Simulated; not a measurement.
Runs of the program on ZrO2. It takes space group P2_1/c (No. 14, monoclinic). Conventional cell: a = 5.149 Å, b = 5.202 Å, c = 5.323 Å, α = 90.00°, β = 99.16°, γ = 90.00°. Zr (site symmetry 1) is surrounded by 7 O at 2.05 to 2.27 Å. O (site symmetry 1) has 3 Zr at 2.05 to 2.16 Å as nearest neighbours. Around O (site symmetry 1) lie 4 Zr at 2.15 to 2.27 Å.

```tsv
task	level	cell	cutoff (eV)	points for each segment of the path	gap on the mesh (eV)	pressure (GPa)	relaxed volume (Å³/atom)	largest force (eV/Å)
band structure	BLYP	as given	420	10	3.74	11.3	-	0.16
relaxation of cell and atoms	BLYP	relaxed	420	-	3.69	0.0	12.38	0.01
relaxation of cell and atoms	revPBE	relaxed	420	-	3.71	0.0	(b)	-
relaxation of cell and atoms	BLYP+D3(BJ)	relaxed	420	-	3.70	0.0	11.87	-
band structure	r2SCAN	as given	500	10	4.18	1.4	-	0.12
relaxation of cell and atoms	RPBE	relaxed	420	-	3.73	0.0	12.29	-
band structure	revPBE	as given	420	10	3.73	8.1	-	0.15
relaxation of cell and atoms	revPBE+D3(BJ)	relaxed	420	-	(a)	0.0	11.71	-
relaxation of cell and atoms	PBEsol+D3(BJ)	relaxed	420	-	3.73	0.0	11.38	-
```

Alike in all rows: potentials or basis built-in PAW; no spin polarisation; k mesh 5 × 5 × 5; smearing fermi-dirac 0.05 eV.

Fill in the values left out.

(a) 3.75; (b) 12.21.

Caveats: the PAW data sets come from PBE, with cores solved anew for the run's functional, which leaves a small shift of forces and pressure; odd divisions of the mesh miss points on the zone boundary, where band edges often lie, so the gap on the mesh can be too wide (some runs); the plane-wave basis is chosen anew once the cell has moved, so the energies of steps on either side of that aren't comparable (some runs).

A k mesh can miss the band edges, and the runs leave out spin-orbit coupling on Zr.

Runs at the PBE level aren't shown here.

Time and hardware: 9 timed runs behind this (inputs of 12 atoms) needed 23 s to 2.7 min of wall time each (median 69 s), on 4 threads of Intel Xeon at 2.5 GHz (Skylake/Cascade Lake) or Intel Xeon at 2.7 GHz. For example: BLYP band structure, 23 s; r2SCAN band structure, 51 s; BLYP cell relaxation, 68 s; RPBE cell relaxation, 77 s; PBEsol+D3(BJ) cell relaxation, 2.4 min; BLYP+D3(BJ) cell relaxation, 2.7 min. The times give a sense of scale, and aren't a controlled comparison. The hosts were shared, so the times are rough. The program was a development build.
